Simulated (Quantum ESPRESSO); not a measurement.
# ZnGeP2 (I-42d) in Quantum ESPRESSO: reference runs

Aim: a first look at ZnGeP2 with PBE, on the cell as given and on a disturbed one.

Program: Quantum ESPRESSO 7.5. These are calculated values, not measurements. Logs are shortened: lines on timing, memory, paths and dates and some standing lists are left out, and cuts for length are marked.

## (1) Starting point

It takes space group I-42d (No. 122, tetragonal). The conventional cell has a = 5.460 Å, b = 5.460 Å, c = 10.760 Å, α = 90.00°, β = 90.00°, γ = 90.00°. Ge (site symmetry -4) has 4 P at 2.31 Å as nearest neighbours. Around Zn (site symmetry -4) lie 4 P at 2.40 Å. P (site symmetry 2) has 2 Ge at 2.31 Å and 2 Zn at 2.40 Å as nearest neighbours.

## (2) Single point, PBE

The input, pw.in:

```
&CONTROL
  calculation = 'scf'
  prefix = 'pwscf'
  outdir = './tmp'
  pseudo_dir = './pseudo'
  tprnfor = .true.
  tstress = .true.
  disk_io = 'nowf'
/
&SYSTEM
  ibrav = 0
  nat = 8
  ntyp = 3
  ecutwfc = 55
  ecutrho = 440
  nbnd = 57
  occupations = 'smearing'
  smearing = 'fd'
  degauss = 0.00367493
/
&ELECTRONS
  conv_thr = 1.6d-09
  electron_maxstep = 120
  mixing_beta = 0.5
/
ATOMIC_SPECIES
Ge    72.6300 ge_pbe_v1.4.uspp.F.UPF
Zn    65.3800 Zn_pbe_v1.uspp.F.UPF
P     30.9738 P.pbe-n-rrkjus_psl.1.0.0.UPF
CELL_PARAMETERS angstrom
  -2.7300000000    2.7300000000    5.3800000000
   2.7300000000   -2.7300000000    5.3800000000
   2.7300000000    2.7300000000   -5.3800000000
ATOMIC_POSITIONS crystal
Ge     0.2500000000    0.7500000000    0.5000000000
Ge     0.5000000000    0.5000000000    0.0000000000
Zn     0.7500000000    0.2500000000    0.5000000000
Zn     0.0000000000    0.0000000000    0.0000000000
P      0.1390000000    0.6250000000    0.0140000000
P      0.8750000000    0.8610000000    0.4860000000
P      0.6110000000    0.1250000000    0.9860000000
P      0.3750000000    0.3890000000    0.5140000000
K_POINTS automatic
7 7 7 0 0 0
```

Potentials or basis: SSSP 1.3 efficiency PBE.

Run with:

```console
OMP_NUM_THREADS=1 mpirun -n 2 pw.x -nk 2 -in pw.in > pw.out
```

pw.out:

```text
This program is part of the open-source Quantum ESPRESSO suite
     for quantum simulation of materials; please cite
         "P. Giannozzi et al., J. Phys.:Condens. Matter 21 395502 (2009);
         "P. Giannozzi et al., J. Phys.:Condens. Matter 29 465901 (2017);
         "P. Giannozzi et al., J. Chem. Phys. 152 154105 (2020);
     in publications or presentations arising from this work. More details at

     Message from routine setup:
     using ibrav=0 with symmetry is DISCOURAGED, use correct ibrav instead

     K-points division:     npool     =       2
     Subspace diagonalization in iterative solution of the eigenvalue problem:
     a serial algorithm will be used

     G-vector sticks info
     --------------------
     sticks:   dense  smooth     PW     G-vecs:    dense   smooth      PW
     Sum        5187    2587    747               168791    59677    9277

     Using Slab Decomposition

     bravais-lattice index     =            0
     lattice parameter (alat)  =      12.5137  a.u.
     unit-cell volume          =    1082.3411 (a.u.)^3
     number of atoms/cell      =            8
     number of atomic types    =            3
     number of electrons       =        88.00
     number of Kohn-Sham states=           57
     kinetic-energy cutoff     =      55.0000  Ry
     charge density cutoff     =     440.0000  Ry
     scf convergence threshold =      1.6E-09
     mixing beta               =       0.5000
     number of iterations used =            8  plain     mixing
     Exchange-correlation= PBE
                           (   1   4   3   4   0   0   0)

     celldm(1)=  12.513669  celldm(2)=   0.000000  celldm(3)=   0.000000
     celldm(4)=   0.000000  celldm(5)=   0.000000  celldm(6)=   0.000000

     crystal axes: (cart. coord. in units of alat)
               a(1) = (  -0.412265   0.412265   0.812450 )
               a(2) = (   0.412265  -0.412265   0.812450 )
               a(3) = (   0.412265   0.412265  -0.812450 )

     reciprocal axes: (cart. coord. in units 2 pi/alat)
               b(1) = (  0.000000  1.212811  0.615423 )
               b(2) = (  1.212811  0.000000  0.615423 )
               b(3) = (  1.212811  1.212811  0.000000 )

     PseudoPot. # 1 for Ge read from file:
     ge_pbe_v1.4.uspp.F.UPF
     Pseudo is Ultrasoft + core correction, Zval = 14.0
     Generated by new atomic code, or converted to UPF format
     Using radial grid of  873 points,  6 beta functions with:
                l(1) =   0
                l(2) =   0
                l(3) =   1
                l(4) =   1
                l(5) =   2
                l(6) =   2
     Q(r) pseudized with  8 coefficients,  rinner =    1.400   1.400   1.400
                                                       1.400   1.400

     PseudoPot. # 2 for Zn read from file:
     Zn_pbe_v1.uspp.F.UPF
     Pseudo is Ultrasoft, Zval = 20.0
     Generated by new atomic code, or converted to UPF format
     Using radial grid of  943 points,  6 beta functions with:
                l(1) =   0
                l(2) =   0
                l(3) =   1
                l(4) =   1
                l(5) =   2
                l(6) =   2
     Q(r) pseudized with  8 coefficients,  rinner =    1.100   1.100   1.100
                                                       1.100   1.100

     PseudoPot. # 3 for P  read from file:
     P.pbe-n-rrkjus_psl.1.0.0.UPF
     Pseudo is Ultrasoft + core correction, Zval =  5.0
     Generated using "atomic" code by A. Dal Corso  v.5.1
     Using radial grid of 1147 points,  6 beta functions with:
                l(1) =   0
                l(2) =   0
                l(3) =   1
                l(4) =   1
                l(5) =   2
                l(6) =   2
     Q(r) pseudized with 0 coefficients

     atomic species   valence    mass     pseudopotential
     Ge               14.00    72.63000     Ge( 1.00)
     Zn               20.00    65.38000     Zn( 1.00)
     P                 5.00    30.97380     P ( 1.00)

      8 Sym. Ops. (no inversion) found ( 4 have fractional translation)

   Cartesian axes

     site n.     atom                  positions (alat units)
         1        Ge     tau(   1) = (   0.4122654   0.0000000   0.4062249  )
         2        Ge     tau(   2) = (   0.0000000   0.0000000   0.8124497  )
         3        Zn     tau(   3) = (   0.0000000   0.4122654   0.4062249  )
         4        Zn     tau(   4) = (   0.0000000   0.0000000   0.0000000  )
         5        P      tau(   5) = (   0.2061327  -0.1945893   0.6093373  )
         6        P      tau(   6) = (   0.1945893   0.2061327   1.0155621  )
         7        P      tau(   7) = (   0.2061327   0.6068546  -0.2031124  )
         8        P      tau(   8) = (   0.2176761   0.2061327   0.2031124  )

     number of k points=    40  Fermi-Dirac smearing, width (Ry)=  0.0037
                       cart. coord. in units 2pi/alat
        k(    1) = (   0.0000000   0.0000000   0.0000000), wk =   0.0058309
        k(    2) = (   0.1732587   0.1732587   0.0000000), wk =   0.0233236
        k(    3) = (   0.3465174   0.3465174   0.0000000), wk =   0.0233236
        k(    4) = (   0.5197762   0.5197762   0.0000000), wk =   0.0233236
        k(    5) = (   0.1732587   0.0000000   0.0879175), wk =   0.0466472
        k(    6) = (   0.3465174   0.1732587   0.0879175), wk =   0.0932945
[... 32 lines left out ...]
        k(   39) = (  -0.0000000  -0.0000000   0.5275052), wk =   0.0116618
        k(   40) = (  -0.0000000   1.0395523  -0.0000000), wk =   0.0233236

     Dense  grid:   168791 G-vectors     FFT dimensions: (  96,  96,  90)

     Smooth grid:    59677 G-vectors     FFT dimensions: (  60,  60,  60)

     Initial potential from superposition of free atoms

     starting charge      87.9973, renormalised to      88.0000
     Starting wfcs are   60 randomized atomic wfcs

     Self-consistent Calculation

     iteration #  1     ecut=    55.00 Ry     beta= 0.50
     Davidson diagonalization with overlap
     ethr =  1.00E-02,  avg # of iterations =  5.5

     Threshold (ethr) on eigenvalues was too large:
     Diagonalizing with lowered threshold

     Davidson diagonalization with overlap
     ethr =  3.72E-04,  avg # of iterations =  2.1

     total energy              =   -1406.63490854 Ry
     estimated scf accuracy    <       0.33110975 Ry

     iteration #  2     ecut=    55.00 Ry     beta= 0.50
     Davidson diagonalization with overlap
     ethr =  3.76E-04,  avg # of iterations =  2.0

     total energy              =   -1406.69669084 Ry
     estimated scf accuracy    <       0.10392367 Ry

     iteration #  3     ecut=    55.00 Ry     beta= 0.50
     Davidson diagonalization with overlap
     ethr =  1.18E-04,  avg # of iterations =  3.4

     total energy              =   -1406.71588287 Ry
     estimated scf accuracy    <       0.01155755 Ry

     iteration #  4     ecut=    55.00 Ry     beta= 0.50
     Davidson diagonalization with overlap
     ethr =  1.31E-05,  avg # of iterations =  7.3

     total energy              =   -1406.71666495 Ry
     estimated scf accuracy    <       0.00129914 Ry

     iteration #  5     ecut=    55.00 Ry     beta= 0.50
     Davidson diagonalization with overlap
     c_bands:  1 eigenvalues not converged
     ethr =  1.48E-06,  avg # of iterations =  4.6

     total energy              =   -1406.71677040 Ry
     estimated scf accuracy    <       0.00003849 Ry

     iteration #  6     ecut=    55.00 Ry     beta= 0.50
     Davidson diagonalization with overlap
     ethr =  4.37E-08,  avg # of iterations =  2.0

     total energy              =   -1406.71677948 Ry
     estimated scf accuracy    <       0.00000340 Ry

     iteration #  7     ecut=    55.00 Ry     beta= 0.50
     Davidson diagonalization with overlap
     ethr =  3.86E-09,  avg # of iterations =  2.3

     total energy              =   -1406.71678036 Ry
     estimated scf accuracy    <       0.00000033 Ry

     iteration #  8     ecut=    55.00 Ry     beta= 0.50
     Davidson diagonalization with overlap
     ethr =  3.72E-10,  avg # of iterations =  3.4

     total energy              =   -1406.71678047 Ry
     estimated scf accuracy    <       0.00000009 Ry

     iteration #  9     ecut=    55.00 Ry     beta= 0.50
     Davidson diagonalization with overlap
     ethr =  9.92E-11,  avg # of iterations =  2.1

     total energy              =   -1406.71678050 Ry
     estimated scf accuracy    <          7.1E-09 Ry

     iteration # 10     ecut=    55.00 Ry     beta= 0.50
     Davidson diagonalization with overlap
     ethr =  8.11E-12,  avg # of iterations =  3.5

     End of self-consistent calculation

          k = 0.0000 0.0000 0.0000 (  7489 PWs)   bands (ev):

  -117.9512-117.9512 -72.1142 -72.1141 -72.1018 -72.1018 -72.1018 -72.1018
   -17.1164 -17.1153 -17.1153 -17.1100 -17.1040 -17.1040 -17.0813 -17.0778
   -17.0739 -17.0708  -5.5684  -2.4741  -2.4295  -2.4295  -1.7513   0.8886
     0.9106   0.9580   0.9580   0.9805   1.0859   1.0888   1.2069   1.2143
     1.2271   1.2271   2.9076   3.3748   3.3748   3.7132   4.1713   5.2889
     5.2889   7.6088   7.6088   7.6651   9.1486   9.1806   9.5007  10.8888
    10.8888  11.1038  12.4422  12.4757  12.4757  12.5865  13.6507  14.0876
    14.0876

          k = 0.1733 0.1733 0.0000 (  7417 PWs)   bands (ev):

  -117.9512-117.9512 -72.1141 -72.1141 -72.1018 -72.1018 -72.1018 -72.1018
   -17.1165 -17.1152 -17.1145 -17.1100 -17.1045 -17.1045 -17.0810 -17.0779
   -17.0737 -17.0709  -5.4357  -2.8729  -2.5848  -2.4816  -1.3300   0.6686
     0.9148   0.9552   1.0014   1.0416   1.0559   1.0862   1.1504   1.2298
     1.2484   1.3735   2.7966   3.4515   3.4776   4.1098   4.1940   5.2238
     5.5088   6.3547   7.1507   7.5376   9.4522   9.7668  10.5305  10.8431
    11.1412  11.6001  11.9688  12.0429  12.4520  12.8624  13.8907  13.9168
    15.1991

          k = 0.3465 0.3465 0.0000 (  7473 PWs)   bands (ev):

  -117.9512-117.9512 -72.1141 -72.1141 -72.1018 -72.1018 -72.1018 -72.1018
   -17.1163 -17.1151 -17.1129 -17.1099 -17.1059 -17.1057 -17.0802 -17.0781
   -17.0732 -17.0712  -5.0660  -3.4762  -2.8504  -2.5738  -0.7303   0.4622
     0.9246   0.9499   1.0132   1.0178   1.0432   1.0847   1.1418   1.1899
     1.2787   1.3134   2.4646   3.2160   4.1961   4.4595   4.8990   4.9640
     5.7900   5.9996   6.4245   7.3248   9.7708   9.8683  10.5578  11.5048
    11.5930  11.6444  12.0418  12.1706  13.0590  13.2552  13.7636  13.8425
    15.3032

          k = 0.5198 0.5198 0.0000 (  7458 PWs)   bands (ev):

  -117.9512-117.9512 -72.1141 -72.1141 -72.1018 -72.1018 -72.1018 -72.1018
   -17.1159 -17.1153 -17.1108 -17.1095 -17.1076 -17.1072 -17.0793 -17.0786
   -17.0725 -17.0718  -4.5524  -4.0186  -2.9473  -2.7935  -0.1708   0.2191
     0.9327   0.9409   1.0109   1.0385   1.0645   1.0733   1.1294   1.1296
     1.2094   1.2152   2.3377   3.0437   3.5569   4.3273   5.5992   5.9920
     6.2236   6.3137   6.8595   7.0899   9.2812   9.3377  10.6056  11.0130
    11.7186  11.7752  11.9484  12.2910  13.0351  13.4333  13.6288  13.7376
    14.2246

          k = 0.1733 0.0000 0.0879 (  7442 PWs)   bands (ev):
[... 364 lines left out ...]
  -117.9512-117.9512 -72.1141 -72.1141 -72.1018 -72.1018 -72.1018 -72.1018
   -17.1168 -17.1159 -17.1129 -17.1123 -17.1046 -17.1031 -17.0801 -17.0796
   -17.0719 -17.0715  -4.5509  -4.3498  -2.9665  -2.6033  -0.0025   0.2624
     0.9303   0.9435   0.9806   1.0194   1.0747   1.0915   1.1520   1.1698
     1.3475   1.8498   3.1178   3.1589   3.8807   4.2438   4.8000   5.0678
     5.6460   5.9113   6.3937   6.7078   9.4264   9.9850  10.2901  10.5349
    11.0325  11.2671  12.1376  12.2260  13.1285  13.2378  13.6605  13.7969
    14.6407

          k =-0.0000-0.0000 0.5275 (  7432 PWs)   bands (ev):

  -117.9512-117.9512 -72.1141 -72.1141 -72.1018 -72.1018 -72.1018 -72.1018
   -17.1170 -17.1170 -17.1139 -17.1125 -17.1023 -17.1023 -17.0808 -17.0800
   -17.0718 -17.0711  -4.8651  -4.3403  -2.4718  -2.4718  -0.1588   0.1736
     0.9410   0.9940   0.9957   0.9957   1.0958   1.0958   1.1318   1.1528
     1.2325   1.2971   3.5077   4.0176   4.0176   4.0416   5.1831   5.3974
     5.7840   5.7840   6.4979   6.4979   9.1856   9.2143   9.3919   9.3919
     9.9830  10.5505  11.0701  11.5478  13.5738  13.5738  14.7554  14.7554
    15.1495

          k =-0.0000 1.0396-0.0000 (  7442 PWs)   bands (ev):

  -117.9512-117.9512 -72.1141 -72.1141 -72.1018 -72.1018 -72.1018 -72.1018
   -17.1171 -17.1167 -17.1131 -17.1130 -17.1028 -17.1022 -17.0804 -17.0802
   -17.0715 -17.0714  -4.6049  -4.5517  -2.6644  -2.4674  -0.0022   0.1318
     0.9415   0.9621   0.9941   1.0143   1.0728   1.1088   1.1266   1.1678
     1.2501   1.4846   3.6106   3.6135   4.0191   4.1816   5.0059   5.2906
     5.5780   6.0451   6.2159   6.5621   9.0028   9.4600   9.5771   9.6822
    10.5776  10.6423  11.5285  11.5565  13.4311  13.5572  13.9684  14.2057
    15.9136

     the Fermi energy is     8.3144 ev

!    total energy              =   -1406.71678050 Ry
     estimated scf accuracy    <          9.0E-11 Ry
     smearing contrib. (-TS)   =      -0.00000000 Ry
     internal energy E=F+TS    =   -1406.71678050 Ry

     The total energy is F=E-TS. E is the sum of the following terms:
     one-electron contribution =   -1215.78839263 Ry
     hartree contribution      =     650.97060220 Ry
     xc contribution           =    -218.56806256 Ry
     ewald contribution        =    -623.33092751 Ry

     convergence has been achieved in  10 iterations

     Forces acting on atoms (cartesian axes, Ry/au):

     atom    1 type  1   force =     0.00000000    0.00000000   -0.00000000
     atom    2 type  1   force =    -0.00000000    0.00000000    0.00000000
     atom    3 type  2   force =     0.00000000    0.00000000    0.00000000
     atom    4 type  2   force =    -0.00000000   -0.00000000   -0.00000000
     atom    5 type  3   force =     0.00000000   -0.02706300    0.00000000
     atom    6 type  3   force =     0.02706300   -0.00000000    0.00000000
     atom    7 type  3   force =     0.00000000    0.02706300    0.00000000
     atom    8 type  3   force =    -0.02706300   -0.00000000   -0.00000000

     Total force =     0.054126     Total SCF correction =     0.000003

     Computing stress (Cartesian axis) and pressure

          total   stress  (Ry/bohr**3)                   (kbar)     P=       23.07
   0.00016763   0.00000000   0.00000000           24.66        0.00        0.00
   0.00000000   0.00016763  -0.00000000            0.00       24.66       -0.00
  -0.00000000  -0.00000000   0.00013512           -0.00       -0.00       19.88

=------------------------------------------------------------------------------=
   JOB DONE.
=------------------------------------------------------------------------------=
```

Run time: 5 min. Hardware: 2 MPI ranks of Arm Neoverse V1, shared host; peak memory 1.1 GiB.

Results:

| Property | Result |
| --- | --- |
| Free energy | -19139.3568 eV |
| Pressure | 2.3 GPa |
| Largest force | 0.696 eV/Å |
| Band gap on the k mesh | 1.34 eV, indirect (least direct gap 1.48 eV) |

Forces on the atoms (eV/Å):
```
Ge   0.000  0.000  0.000
Ge   0.000  0.000  0.000
Zn   0.000  0.000  0.000
Zn   0.000  0.000  0.000
P    0.000 -0.696  0.000
P    0.696  0.000  0.000
P    0.000  0.696  0.000
P   -0.696  0.000  0.000
```

Caveat: an odd mesh through Γ misses points on the zone boundary, where band edges often lie.

[end of part 1 of 2]
